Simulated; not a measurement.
## ZrCl: frozen-core PAW against all-electron methods

```
Zr Cl
1.0
     1.70500    0.98438    8.97554
    -1.70500    0.98438    8.97554
     0.00000   -1.96876    8.97554
Zr Cl
2 2
Direct
  0.12760 0.12760 0.12760
  0.87240 0.87240 0.87240
  0.37080 0.37080 0.37080
  0.62920 0.62920 0.62920
```

Atom numbers follow the list: Zr1, Zr2, Cl3, Cl4.

The cell comes from COD entry 1530903, which wasn't checked; take it as a given geometry. The listed cell was then made from it by scaling, straining or moving an atom.

All numbers are computed: DFT, LDA, PAW with the program's default frozen-core files, scalar-relativistic; DFT, LDA, all-electron PAW with datasets made for the crystal, scalar-relativistic; DFT, LDA, all-electron LAPW, scalar-relativistic.

For PAW: a Γ-centred 9×9×9 k mesh, Fermi–Dirac smearing of 0.02 eV, cutoff 420 eV, no spin polarisation; the PAW files were made with PBE, and the program remakes their frozen cores for this functional. The crystal-made all-electron datasets (AE datasets) take a cutoff of 240 eV at this cell. LAPW targets a basis error of 0.5 meV/atom. The runs share mesh, smearing and spin set-up. Plane-wave (PAW) pressures include the program's estimate of the Pulay term.

Stress and pressure are positive in compression.

```csv
quantity,PAW,AE datasets,LAPW
pressure (GPa),-6.41,-6.40,-6.40
stress xx (GPa),-3.42,-3.41,-3.41
stress zz (GPa),-12.39,-12.38,-12.38
"force on Zr1, z (eV/Å)",-4.921,-4.923,-4.923
"force on Cl3, z (eV/Å)",3.878,3.879,3.879
```

PAW's pressure differs from the LAPW value by -0.02 GPa. Datasets made for the crystal and LAPW share parts of one code, so their agreement isn't an independent check.

Cost: 3 timed runs behind this (inputs of 4 atoms) took 14 to 91 s of wall time each, on one thread of Intel Xeon at 2.7 GHz. Launch command: `dft run input.yaml --threads 1 --pin off --max-ram 4096MiB --backend cpu --events-out ev --progress --plain --runs-dir out`. The hosts were shared with other jobs. The program was a development build.
